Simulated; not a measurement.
# InClO: lattice vibrations and screening

Aim: for InClO, relax the cell, relax to small forces and stress, compute the phonons at Γ and, if it has a gap, its response to an electric field and read the electric field gradients at the nuclei.

Method: DFT PBE, scalar-relativistic, plane waves, PAW.

### 1 The system as given

It takes space group Pmmn (No. 59, orthorhombic). Conventional cell: a = 3.548 Å, b = 4.100 Å, c = 8.406 Å, α = 90.00°, β = 90.00°, γ = 90.00°. Around In (site symmetry mm2) lie 4 O at 2.14 to 2.24 Å and 2 Cl at 2.53 Å. Cl (site symmetry mm2) has 2 In at 2.53 Å as nearest neighbours. O (site symmetry mm2) has 4 In at 2.14 to 2.24 Å as nearest neighbours.

As a file:

```
In Cl O
1.0
     3.54801    0.00000    0.00000
     0.00000    4.10001    0.00000
     0.00000    0.00000    8.40577
In Cl O
2 2 2
Direct
  0.00000 0.00000 0.11849
  0.50000 0.50000 0.88151
  0.00000 0.50000 0.66711
  0.50000 0.00000 0.33289
  0.50000 0.00000 0.95547
  0.00000 0.50000 0.04453
```

The structure comes from the Materials Project (structure only).

### 2 Quick check of gap, pressure and forces

Input file input.yaml:

```yaml
crystal:
  lattice:
    - [3.54801089, 0.0, 0.0]
    - [0.0, 4.10001033, 0.0]
    - [0.0, 0.0, 8.40576789]
  atoms:
    - { symbol: In, position: [0.0, 0.0, 0.11848714] }
    - { symbol: In, position: [0.5, 0.5, 0.88151286] }
    - { symbol: Cl, position: [0.0, 0.5, 0.66711134] }
    - { symbol: Cl, position: [0.5, 0.0, 0.33288866] }
    - { symbol: O, position: [0.5, 0.0, 0.95546784] }
    - { symbol: O, position: [0.0, 0.5, 0.04453216] }
basis:
  ecutwfc: 420
kpoints:
  mp_grid: { grid: [6, 4, 2] }
hamiltonian:
  xc: pbe
scf:
  occupations: { method: gaussian, width: 0.1 }
output:
  forces: true
  stress: true
  eigenvalues: true
```

The program printed, cut to the lines that bear on the results:

```text
Warning: RAYON_NUM_THREADS=4 ignored (pool sized by the plan → 4); use --threads N
[...]
Pseudopotentials: kind: paw
Pseudopotential: In, paw, valence charge 13, recommended cutoff 420 eV (normal), In.paw
Pseudopotential: Cl, paw, valence charge 7, recommended cutoff 420 eV (normal), Cl.paw
Pseudopotential: O, paw, valence charge 6, recommended cutoff 420 eV (normal), O.paw
Functional definition: PBE
[...]
Crystal: 6 atoms, lattice volume = 122.278 Å³
Basis set: ecut = 420 eV, 2379 PW (Γ), exchange–correlation on 48×60×120 points (8 copies of the dense FFT grid, shifted against one another)
Bands: 32, of which v1, the nominal top of the filled ones, is band 26 counted from 1 (25 counted from 0)
Symmetry: 8 space group operations
[...]
SCF converged after 6 iterations
Free energy (F): -14492.819769 eV
[...]
E sigma→0 (E₀):  -14492.819769 eV
Fermi energy:    5.183896 eV
[...]
--- Forces (eV/Å), atoms counted from 1 ---
  atom   1  In    -0.00000000     0.00000000     0.18110416
  atom   2  In     0.00000000     0.00000000    -0.18110416
  atom   3  Cl     0.00000000     0.00000000    -0.20538104
  atom   4  Cl    -0.00000000     0.00000000     0.20538104
  atom   5  O      0.00000000     0.00000000    -0.02099967
  atom   6  O     -0.00000000     0.00000000     0.02099967
[...]
--- Stress (GPa, compression-positive) ---
        2.741599       0.000000       0.000000
        0.000000       3.106785       0.000000
        0.000000       0.000000       2.712579
  P = ⅓ Tr σ = 2.8537 GPa (28.537 kbar)
--- Band table (eV; the first three rows and the last of 24) ---
[...]
```

Wall time 1.9 s (4 threads of an x86-64 CPU, shared host); peak memory 0.52 GiB.

From the probe: pressure 2.9 GPa, largest force 0.21 eV/Å, gap on this mesh 2.54 eV. The gap decides the next run's mesh: 6×6×4 points and a smearing of 0.02 eV.

(Continued in part 2 of 4.)
